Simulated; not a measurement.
# SnSe2 (P-3m1) in the unnamed code: further runs

The runs below take SnSe2 through band structure, with HSE06, PBE0.

Everything below comes from runs of the unnamed code. Logs are shortened: lines on timing, memory, paths and dates and some standing lists are left out, and cuts for length are marked.

## (1) The crystal as given

Symmetry: P-3m1, No. 164, trigonal system. The conventional cell has a = 3.811 Å, b = 3.811 Å, c = 6.136 Å, α = 90.00°, β = 90.00°, γ = 120.00°. Sn (site symmetry -3m) is surrounded by 6 Se at 2.68 Å. Se (site symmetry 3m) is surrounded by 3 Sn at 2.68 Å.

## (2) Band structure, HSE06

Input file input:

```
crystal:
  lattice:
    - [3.811, 0.0, 0.0]
    - [-1.9055, 3.3004228138, 0.0]
    - [0.0, 0.0, 6.136]
  atoms:
    - { symbol: Sn, position: [0.0, 0.0, 0.0] }
    - { symbol: Se, position: [0.6666666667, 0.3333333333, 0.751] }
    - { symbol: Se, position: [0.3333333333, 0.6666666667, 0.249] }
hamiltonian:
  xc: hse06
  pseudopotentials: { kind: paw }
kpoints:
  mp_grid: { grid: [6, 6, 4] }
  band_path:
    path:
      - [[0.0, 0.0, 0.0], [0.5, 0.0, 0.0], [0.3333333333, 0.3333333333, 0.0], [0.0, 0.0, 0.0], [0.0, 0.0, 0.5], [0.5, 0.0, 0.5], [0.3333333333, 0.3333333333, 0.5], [0.0, 0.0, 0.5]]
      - [[0.5, 0.0, 0.5], [0.5, 0.0, 0.0]]
      - [[0.3333333333, 0.3333333333, 0.0], [0.3333333333, 0.3333333333, 0.5]]
    npoints: 4
scf:
  occupations: { method: fermi_dirac, width: 0.05 }
  n_extra_bands: 7
output:
  forces: true
  stress: true
  eigenvalues: true
  fatbands: false
```

Potentials or basis: unnamed-code PAW.

Log:

```text
Warning: output.stress: scf.convergence.dr2_threshold = 1e-7 eV (the SCF's general default) is looser than the 3e-10 eV advised for a printed stress (1e-10 eV for each atom of the cell: 3). What an SCF threshold leaves in a stress goes as its square root, and in the free energy as the threshold itself, and one threshold admits the most on a small cell: of the crystals measured, under no hybrid functional and no lock of the moments, on runs that ended without the residual-converged pass, on stresses that held no estimate of that error, the worst erred by over 100 MPa in a component at 1e-7 eV an atom and by under 5 at 1e-10. Set scf.convergence.dr2_threshold to 3e-10 eV or tighter. The threshold is an SCF's pass mark: one that does not reach it within its budget of iterations ends unconverged, or closes short of it on a stop that the run arms, and scf.convergence.dr2_threshold's page says what that costs each kind of run
Warning: output.stress: scf.exx.energy_threshold = 1e-6 eV is looser than the 3e-8 eV advised for a stress under a hybrid functional (1e-8 eV for each atom of the cell: 3). Every SCF of the exchange loop can meet its threshold on dr2 while the loop round them stops early: no threshold on dr2 bounds what that leaves in the stress. Set scf.exx.energy_threshold to 3e-8 eV or tighter. The threshold is the loop's pass mark: a loop that does not reach it within its budget of cycles ends unconverged, and scf.exx.energy_threshold's page has the law
scf.n_extra_bands = 7 over 23 filled bands (N_el = 46.0): the run solves 30 bands
GPUs: using 1 of 1 available (devices: 1).
Engine: dft, x86_64-unknown-linux-gnu
Pseudopotentials: kind: paw
Pseudopotential: Sn, paw, valence charge 14, recommended cutoff 420 eV (normal), Sn.paw
Pseudopotential: Se, paw, valence charge 16, recommended cutoff 420 eV (normal), Se.paw
Functional definition: HSE06
  parameter a = 0.25
  parameter omega = 0.11/bohr
  exchange = pbe_x - a*pbe_x_sr(omega) + a*exact_x_sr(omega)
  correlation = pbe_c
device memory: the entry about to start is reckoned to put 0.9 GiB on a device that reports 78.6 GiB free (of which the cap on the GPU budget leaves the run 18.0 GiB)
GPU FFT provider: cuFFT
GPU libraries: cuBLAS 13.8.2, cuFFT 12.4.0, cuSOLVER 12.3.4
Crystal: 3 atoms, lattice volume = 77.178 Å³
Basis set: ecut = 420 eV, 1485 PW (Γ), exchange–correlation on 54×54×90 points (8 copies of the dense FFT grid, shifted against one another)
Bands: 30, of which v1, the nominal top of the filled ones, is band 23 counted from 1 (22 counted from 0)
Symmetry: 12 space group operations
Space group: P-3m1 (ITA 164), of the structure as read, at distance tolerance 4.3e-5 Å
k-points: 24 of 144
Non-local potential: Sn, projectors of the file, l = 0: 2, l = 1: 2, l = 2: 2, l = 3: 2
Non-local potential: Se, projectors of the file, l = 0: 2, l = 1: 2, l = 2: 3, l = 3: 1
PAW form: soft (Blöchl's): semilocal exchange-correlation on the pseudo side does not see the compensation charge
PAW frozen core: Sn, regenerated for the run's functional, and the local potential with it (the file was generated under x = pbe(κ = 0.804, μ = 0.2195149727645171), c = pbe(β = 0.06672455060314922))
PAW frozen core: Se, regenerated for the run's functional, and the local potential with it (the file was generated under x = pbe(κ = 0.804, μ = 0.2195149727645171), c = pbe(β = 0.06672455060314922))
PAW one-centre angular grid: Sn, 590 points (default); XC on 64 Gauss nodes
PAW one-centre angular grid: Se, 590 points (default); XC on 64 Gauss nodes
Initial density: superposition of atomic densities (neutral atoms: chi_scale 0, normalization atom), corrected by the library's trained network
Initial wavefunctions: pseudopotential atomic-orbital guess
GPU buffer pool allocated for 32805 grid points (all kernels)
GPU transforms: local potential and band sums: pruned to the plane-wave sphere, on 25×25×45
Functional: x = pbe(κ = 0.804, μ = 0.2195149727645171), c = pbe(β = 0.06672455060314922), warm-up for x = pbe(κ = 0.804, μ = 0.2195149727645171) + 0.25 (exact − pbe) at short range (hse, ω = 0.20786987370883472 Å⁻¹), c = pbe(β = 0.06672455060314922); HSE06 as pw.x's `hse` composes it (authors' and Libxc's form: `xc: wpbeh`)
SCF iter   1: F=—  HF=-16963.264138 eV  |F-HF|=—  |Δ(HF+E_count)|=         —  Δρ=1.55e-3  dr2=2.22e-3  ethr=1.77e-3  ⟨swp⟩=9.1  Hψ=2953  notcnv=0
preconditioner: auto → none  [insulator: Δε(μ)=0.839 eV  Ē_g=17.462 eV  σ=0.050 eV  W_gap=1.00  n_scr=22 (ndim 8)  ℏωp=21.6 eV  f_vac=0.080  D(μ)=0.00/eV (n_scr^D=0)]
SCF iter   2: F=—  HF=-16963.264838 eV  |F-HF|=—  |Δ(HF+E_count)|=   7.00e-4  Δρ=8.40e-4  dr2=9.60e-4  ethr=4.83e-6  ⟨swp⟩=5.1  Hψ=2494  notcnv=0  defer=6
SCF iter   3: F=—  HF=-16963.264733 eV  |F-HF|=—  |Δ(HF+E_count)|=   1.05e-4  Δρ=4.69e-4  dr2=1.18e-4  ethr=2.09e-6  ⟨swp⟩=3.7  Hψ=1399  notcnv=0  defer=2
SCF iter   4: F=-16963.264802 eV  HF=-16963.264794 eV  |F-HF|=8.33e-6  |Δ(HF+E_count)|=   6.10e-5  Δρ=1.79e-4  dr2=1.27e-5  ethr=2.57e-7  ⟨swp⟩=3.0  Hψ=1418  notcnv=0
SCF 1 stopped early in 4 iterations: F = -16963.264802 eV  dr2 = 1.27e-5
device memory: the entry about to start is reckoned to put 1.5 GiB (of the 1.5 GiB reckoned in all, the device holds 0.1 GiB already) on a device that reports 78.5 GiB free (of which the cap on the GPU budget leaves the run 17.9 GiB)
GPU FFT provider: cuFFT
GPU libraries: cuBLAS 13.8.2, cuFFT 12.4.0, cuSOLVER 12.3.4
Initial density: handed on by an earlier stage of this run
Initial wavefunctions: those handed on with the density
GPU buffer pool allocated for 32805 grid points (all kernels)
GPU transforms: local potential and band sums: pruned to the plane-wave sphere, on 25×25×45
Functional: x = pbe(κ = 0.804, μ = 0.2195149727645171) + 0.25 (exact − pbe) at short range (hse, ω = 0.20786987370883472 Å⁻¹), c = pbe(β = 0.06672455060314922); HSE06 as pw.x's `hse` composes it (authors' and Libxc's form: `xc: wpbeh`)
Exchange kernel: α = 0.2500, screened, ω = 0.2079 Å⁻¹, Wigner–Seitz truncation, v(0) = 1046.5929 eV·Å³, q-mesh 6×6×4, nearest image of the exchange supercell L = 22.87 Å, pair-density grid 18×18×27, without the augmentation charges, whose exchange is taken in its separable form by FFT convolution over the k-point mesh (sized by the pseudopotential files, 24×24×45 at the most), smooth part of the exact exchange by density-matrix convolution in up to 4.55 GiB of GPU memory as planned if the GPU has room (build and FFT work areas not counted)
Frozen-core exchange: fock
SCF iter   1: F=—  HF=-16970.463690 eV  |F-HF|=—  |Δ(HF+E_count)|=         —  Δρ=5.81e-3  dr2=2.22e-2  ethr=2.77e-7  ⟨swp⟩=8.7  Hψ=3822  notcnv=0
preconditioner: auto → none  [insulator: Δε(μ)=1.523 eV  Ē_g=12.715 eV  σ=0.050 eV  W_gap=1.00  n_scr=22 (ndim 8)  ℏωp=16.9 eV  f_vac=0.082  D(μ)=0.00/eV (n_scr^D=0)]
SCF iter   2: F=—  HF=-16970.451979 eV  |F-HF|=—  |Δ(HF+E_count)|=   1.17e-2  Δρ=2.99e-3  dr2=8.26e-3  ethr=2.77e-7  ⟨swp⟩=4.8  Hψ=2844  notcnv=0
SCF iter   3: F=—  HF=-16970.450744 eV  |F-HF|=—  |Δ(HF+E_count)|=   1.23e-3  Δρ=1.28e-3  dr2=2.94e-3  ethr=2.77e-7  ⟨swp⟩=4.9  Hψ=2888  notcnv=0
SCF iter   4: F=—  HF=-16970.461921 eV  |F-HF|=—  |Δ(HF+E_count)|=   1.12e-2  Δρ=1.12e-3  dr2=5.66e-4  ethr=2.77e-7  ⟨swp⟩=4.1  Hψ=2439  notcnv=0
SCF iter   5: F=—  HF=-16970.461786 eV  |F-HF|=—  |Δ(HF+E_count)|=   1.35e-4  Δρ=2.33e-4  dr2=4.55e-5  ethr=2.77e-7  ⟨swp⟩=3.4  Hψ=1792  notcnv=0
SCF iter   6: F=—  HF=-16970.461975 eV  |F-HF|=—  |Δ(HF+E_count)|=   1.89e-4  Δρ=1.11e-4  dr2=1.72e-5  ethr=5.41e-8  ⟨swp⟩=4.1  Hψ=2214  notcnv=0
iter 7 solved again at ethr=3.08e-10 eV; its pass at ethr=3.58e-8 eV (dr2=1.42e-7 eV) is discarded
SCF iter   7: F=-16970.461970 eV  HF=-16970.461970 eV  |F-HF|=9.32e-8  |Δ(HF+E_count)|=   4.45e-6  Δρ=1.57e-5  dr2=8.75e-7  ethr=3.08e-10  ⟨swp⟩=5.0  Hψ=3709  notcnv=0  defer=3
SCF 2 stopped early in 7 iterations: F = -16970.461970 eV  dr2 = 8.75e-7
  Residual-converged pass: ⟨swp⟩=3.0  Hψ=1350  notcnv=0  max |occ|·‖R‖ = 6.4e-6 eV (tolerance 6.7e-6 eV)  dr2=8.76e-7  dr2_onsite=2.76e-8  max |Δocc| = 2.0e-15
hybrid outer 1: dexx = +1.303e-2 eV, tail = 1.49e-4 eV
GPU FFT provider: cuFFT
GPU libraries: cuBLAS 13.8.2, cuFFT 12.4.0, cuSOLVER 12.3.4
GPU buffer pool allocated for 32805 grid points (all kernels)
GPU transforms: local potential and band sums: pruned to the plane-wave sphere, on 25×25×45
Exchange kernel: α = 0.2500, screened, ω = 0.2079 Å⁻¹, Wigner–Seitz truncation, v(0) = 1046.5929 eV·Å³, q-mesh 6×6×4, nearest image of the exchange supercell L = 22.87 Å, pair-density grid 18×18×27, without the augmentation charges, whose exchange is taken in its separable form by FFT convolution over the k-point mesh (sized by the pseudopotential files, 24×24×45 at the most), smooth part of the exact exchange by density-matrix convolution in up to 4.55 GiB of GPU memory as planned if the GPU has room (build and FFT work areas not counted)
Frozen-core exchange: fock
SCF iter   1: F=—  HF=-16970.462145 eV  |F-HF|=—  |Δ(HF+E_count)|=         —  Δρ=4.44e-5  dr2=7.70e-7  ethr=1.62e-6  ⟨swp⟩=3.4  Hψ=1475  notcnv=0
preconditioner: auto → none  [insulator: Δε(μ)=1.531 eV  Ē_g=12.715 eV  σ=0.050 eV  W_gap=1.00  n_scr=22 (ndim 8)  ℏωp=16.9 eV  f_vac=0.083  D(μ)=0.00/eV (n_scr^D=0)]
SCF iter   2: F=—  HF=-16970.462147 eV  |F-HF|=—  |Δ(HF+E_count)|=   2.01e-6  Δρ=2.59e-5  dr2=3.22e-7  ethr=1.50e-9  ⟨swp⟩=4.1  Hψ=2650  notcnv=0
SCF iter   3: F=—  HF=-16970.462147 eV  |F-HF|=—  |Δ(HF+E_count)|=   6.20e-8  Δρ=4.51e-6  dr2=8.58e-8  ethr=5.31e-10  ⟨swp⟩=3.0  Hψ=1719  notcnv=0
SCF iter   4: F=—  HF=-16970.462147 eV  |F-HF|=—  |Δ(HF+E_count)|=   6.27e-7  Δρ=5.21e-6  dr2=2.81e-8  ethr=2.54e-11  ⟨swp⟩=5.3  Hψ=2872  notcnv=0  defer=2
SCF iter   5: F=—  HF=-16970.462147 eV  |F-HF|=—  |Δ(HF+E_count)|=   9.35e-9  Δρ=1.78e-6  dr2=1.60e-9  ethr=2.54e-11  ⟨swp⟩=3.0  Hψ=1448  notcnv=0
SCF iter   6: F=-16970.462147 eV  HF=-16970.462147 eV  |F-HF|=4.87e-10  |Δ(HF+E_count)|=   4.62e-9  Δρ=5.65e-7  dr2=2.58e-10  ethr=1.98e-12  ⟨swp⟩=5.0  Hψ=2056  notcnv=0  defer=4
SCF 3 converged in 6 iterations: F = -16970.462147 eV  dr2 = 2.58e-10
  Residual-converged pass: ⟨swp⟩=2.6  Hψ=1247  notcnv=0  max |occ|·‖R‖ = 5.3e-7 eV (tolerance 5.4e-7 eV)  dr2=2.58e-10  dr2_onsite=8.32e-10  max |Δocc| = 2.3e-17
hybrid outer 2: dexx = +7.787e-7 eV, tail = 3.84e-8 eV, Δε = 3.77e-3 eV (about 1.42e-4 eV left of the loop's levels), ΔF = 1.26e-2 eV/Å (tail 2.19e-3)
GPU FFT provider: cuFFT
GPU libraries: cuBLAS 13.8.2, cuFFT 12.4.0, cuSOLVER 12.3.4
GPU buffer pool allocated for 32805 grid points (all kernels)
GPU transforms: local potential and band sums: pruned to the plane-wave sphere, on 25×25×45
Exchange kernel: α = 0.2500, screened, ω = 0.2079 Å⁻¹, Wigner–Seitz truncation, v(0) = 1046.5929 eV·Å³, q-mesh 6×6×4, nearest image of the exchange supercell L = 22.87 Å, pair-density grid 18×18×27, without the augmentation charges, whose exchange is taken in its separable form by FFT convolution over the k-point mesh (sized by the pseudopotential files, 24×24×45 at the most), smooth part of the exact exchange by density-matrix convolution in up to 4.55 GiB of GPU memory as planned if the GPU has room (build and FFT work areas not counted)
Frozen-core exchange: fock
SCF iter   1: F=—  HF=-16970.462147 eV  |F-HF|=—  |Δ(HF+E_count)|=         —  Δρ=1.22e-6  dr2=7.07e-10  ethr=4.18e-10  ⟨swp⟩=7.0  Hψ=1723  notcnv=0
SCF iter   2: F=-16970.462147 eV  HF=-16970.462147 eV  |F-HF|=5.82e-11  |Δ(HF+E_count)|=  1.06e-10  Δρ=4.29e-7  dr2=9.86e-11  ethr=1.44e-12  ⟨swp⟩=4.0  Hψ=2223  notcnv=0
SCF 4 converged in 2 iterations: F = -16970.462147 eV  dr2 = 9.86e-11
  Residual-converged pass: ⟨swp⟩=2.2  Hψ=1190  notcnv=0  max |occ|·‖R‖ = 7.0e-7 eV (tolerance 7.5e-7 eV)  dr2=9.86e-11  dr2_onsite=1.34e-10  max |Δocc| = 4.7e-18
hybrid outer 3: dexx = +3.943e-10 eV, tail = 4.75e-10 eV, Δε = 4.39e-5 eV (about 9.57e-6 eV left of the loop's levels), ΔF = 1.14e-4 eV/Å (tail 1.60e-4)
device memory: the entry about to start is reckoned to put 0.6 GiB on a device that reports 65.7 GiB free (of which the cap on the GPU budget leaves the run 18.0 GiB)
NSCF: frozen V_eff on 39 k-points, pencils in batches of 32, up to order 132
hybrid SCF converged: 3 outer / 15 inner (+4 warm-up), last move |dexx| = 3.94e-10 eV, tail = 4.75e-10 eV
Stability not checked: this state was not tested for a lower state beside it, because the functional holds exact exchange (a hybrid, or Hartree-Fock), whose exchange loop this test does not read (fock_operator; see scf.lower_state_search)
Free energy (F): -16970.462147 eV
Frozen-core exchange: fock
Harris-Foulkes:  -16970.462147 eV  (|F-HF|=5.82e-11)
Internal energy: -16970.462147 eV  (E = F + TS)
E sigma→0 (E₀):  -16970.462147 eV
Entropy (-TS):   -0.000000 eV (-0.000 meV/atom)
Fermi energy:    8.318201 eV
--- Per-component energies (eV) ---
  E_band       = -984.118285
  E_kinetic    = 424.098749
  E_local      = -6097.564686  (includes V_loc(G=0)·N_el)
  E_nonlocal   = -1224.379489
  E_hartree    = 3128.274850
  E_xc         = -467.097724
  E_vxc        = -233.542007  (∫ρ·V_xc dr)
  E_exx        = -173.189756  (= α·E_x^exact, valence–valence)
  E_paw        = -7918.525155  (= ΣΔE_a)
  E_vpaw       = 237.100001  (= ΣTr[D̂ρ^β])
  E_aug_tail   = -0.001228  (compensation charges beyond the density's cutoff)
  E_ewald      = -4640.194622
  E_core_change = -1.883087  (= ΣΔE_core)
  E_smearing   = -0.000000  (= −TS)
  E_closure    = -0.000000  (closes the sum)
  Σ components = -16970.462147   (vs F -16970.462147, Δ=0.00e0)
--- Forces (eV/Å), atoms counted from 1 ---
  atom   1  Sn    -0.00000000     0.00000000     0.00000000
  atom   2  Se    -0.00000000    -0.00000000    -0.33082187
  atom   3  Se     0.00000000     0.00000000     0.33082187
  max |Σ_I F_I| component: 1.35e-28 eV/Å
--- Stress (GPa, compression-positive) ---
        2.268311      -0.000000      -0.000000
        0.000000       2.268311       0.000000
       -0.000000       0.000000       3.760060
  P = ⅓ Tr σ = 2.7656 GPa (27.656 kbar)
--- Band table (eV; the first three rows and the last of 24) ---
  k-point 0: bands = ["-42.9291", "-42.9291", "-42.9290", "-42.9290", "-42.8921", "-42.8921", "-42.8916", "-42.8916", "-42.8761", "-42.8759", "-15.7416", "-15.7416", "-15.6773", "-15.6636", "-15.6636", "-7.7298", "-5.7591", "1.0454", "6.8316", "6.8316", "7.1947", "7.1947", "7.5455", "9.4663", "11.3537", "13.1696", "13.1696", "16.7028", "17.5429", "17.5429"]
  k-point 1: bands = ["-42.9291", "-42.9291", "-42.9290", "-42.9290", "-42.8920", "-42.8920", "-42.8917", "-42.8917", "-42.8761", "-42.8759", "-15.7416", "-15.7416", "-15.6773", "-15.6636", "-15.6636", "-7.6430", "-5.9439", "1.5250", "6.3570", "6.7737", "6.7737", "7.2837", "7.2837", "10.3002", "11.3664", "13.0140", "13.0140", "16.9905", "17.2051", "17.2051"]
  k-point 2: bands = ["-42.9291", "-42.9291", "-42.9290", "-42.9290", "-42.8919", "-42.8919", "-42.8918", "-42.8918", "-42.8761", "-42.8760", "-15.7416", "-15.7416", "-15.6772", "-15.6636", "-15.6636", "-7.5382", "-6.1406", "2.1540", "5.3292", "6.7314", "6.7314", "7.3581", "7.3581", "10.8583", "11.3368", "12.8678", "12.8678", "16.7839", "16.9544", "16.9544"]
  k-point 23: bands = ["-42.9287", "-42.9287", "-42.9287", "-42.9287", "-42.8920", "-42.8920", "-42.8919", "-42.8919", "-42.8758", "-42.8758", "-15.7686", "-15.7686", "-15.6580", "-15.6580", "-15.6432", "-5.3507", "-5.3507", "-0.3931", "2.9878", "2.9878", "3.5356", "7.1721", "7.1721", "11.0042", "13.2475", "13.2475", "14.8691", "16.8559", "17.6276", "17.7001"]
```

Run time: 90 s. Hardware: 1 × NVIDIA H100 80GB HBM3 with 2 threads of AMD EPYC 7R13 (Zen 3), shared host; peak memory 2.8 GiB.

Results:

```
Free energy             : -16970.4621 eV
Pressure                : 2.8 GPa
Largest force           : 0.331 eV/Å
Band gap on the k mesh  : 1.53 eV, indirect (least direct gap 1.92 eV)
Band gap along the path : 1.45 eV, indirect (least direct gap 1.92 eV)
```

Forces on the atoms (eV/Å):
```
Sn   0.000  0.000  0.000
Se   0.000  0.000 -0.331
Se   0.000  0.000  0.331
```

Levels at the corners of the path, in eV from the valence-band top:
```
point  band 19  band 20  band 21  band 22  band 23  band 24  band 25  band 26  band 27  band 28
    Γ    -0.77    -0.77    -0.41    -0.41    -0.06     1.86     3.75     5.57     5.57     9.10
    M    -4.90    -3.21    -2.93    -1.27    -0.33     1.79     4.64     6.26     6.46     8.40
    K    -4.04    -4.04    -3.67    -1.68    -1.68     2.15     7.75     7.75     8.39     8.40
    Γ    -0.77    -0.77    -0.41    -0.41    -0.06     1.86     3.75     5.57     5.57     9.10
    A    -2.27    -0.87    -0.87    -0.24    -0.24     3.26     3.73     5.27     5.27     9.18
    L    -5.40    -2.75    -2.19    -0.92    -0.75     1.52     5.10     5.73     6.67     7.43
    H    -4.61    -4.61    -4.07    -0.43    -0.43     3.40     5.65     5.65     7.27     9.25
    A    -2.27    -0.87    -0.87    -0.24    -0.24     3.26     3.73     5.27     5.27     9.18
    L    -5.40    -2.75    -2.19    -0.92    -0.75     1.52     5.10     5.73     6.67     7.43
    M    -4.90    -3.21    -2.93    -1.27    -0.33     1.79     4.64     6.26     6.46     8.40
    K    -4.04    -4.04    -3.67    -1.68    -1.68     2.15     7.75     7.75     8.39     8.40
    H    -4.61    -4.61    -4.07    -0.43    -0.43     3.40     5.65     5.65     7.27     9.25
```

Caveat: the k mesh misses the band edges, so the gap on the mesh is wider than the one along the path; spin-orbit coupling is left out, which moves the levels of the heavy elements; this functional lacks dispersion, which binds the layers, so the pressure and a relaxed spacing across them are unreliable; the PAW data sets come from PBE, with cores solved anew for the run's functional, which leaves a small shift of forces and pressure; the thresholds are loose for stress.

[end of part 1 of 2]
